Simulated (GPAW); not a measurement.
Runs of GPAW 26.7.0 on TiO2. It takes space group P4_2/mnm (No. 136, tetragonal). Conventional cell: a = 4.600 Å, b = 4.600 Å, c = 2.959 Å, α = 90.00°, β = 90.00°, γ = 90.00°. Around Ti (site symmetry mmm) lie 6 O at 1.95 to 1.98 Å. O (site symmetry m2m) is surrounded by 3 Ti at 1.95 to 1.98 Å. The cell is a database's computed one.

```csv
task,level,potentials or basis,cell,cutoff (eV),band path,band points,data set,optimizer,fmax,grid spacing,gap on the mesh (eV),pressure (GPa),largest force (eV/Å)
band structure,SOGGA,"PAW data sets generated in the run's folder for this functional, pw",as given,800,"GXMGZRAZ,XR,MA",60,-,-,-,-,1.83,(a),0.03
relaxation of cell and atoms,revPBE+D4,"the program's PAW data sets (release 1.2.1) made for this functional, pw",relaxed,800,-,-,-,LBFGS,0.05 eV/Å,-,1.90,-0.1,0.03
relaxation of cell and atoms,BLYP+D4,"PAW data sets generated in the run's folder for this functional, pw",relaxed,800,-,-,-,BFGS,0.02 eV/Å,-,(b),0.0,0.01
band structure,PBE,"GPAW PAW data sets (gpaw-data 1.2.1), fd",as given,-,"GXMGZRAZ,XR,MA",80,-,-,-,0.2 Å,1.88,-,0.06
```

Alike in all rows: no spin polarisation; k mesh 4 × 4 × 6; smearing fermi-dirac 0.05 eV.

Question: Fill in the values left out.

Answer: (a) -1.8; (b) 1.84.

Caveats: the real-space grid changes only in steps as the cell moves (some runs); the relaxation stopped at its first step, so nothing moved (some runs); the real-space grid adds noise to forces (some runs).

A k mesh can miss the band edges.

Wall-clock times with 6 atoms in the input: revPBE+D4 cell relaxation, 62 s; SOGGA band structure, 2.7 min; BLYP+D4 cell relaxation, 3.2 min; PBE band structure, 10 min. They ran on one thread of Arm Neoverse V1 or Arm Neoverse V2. Each time covers all that its run computed. The hosts were shared, so the times are rough.
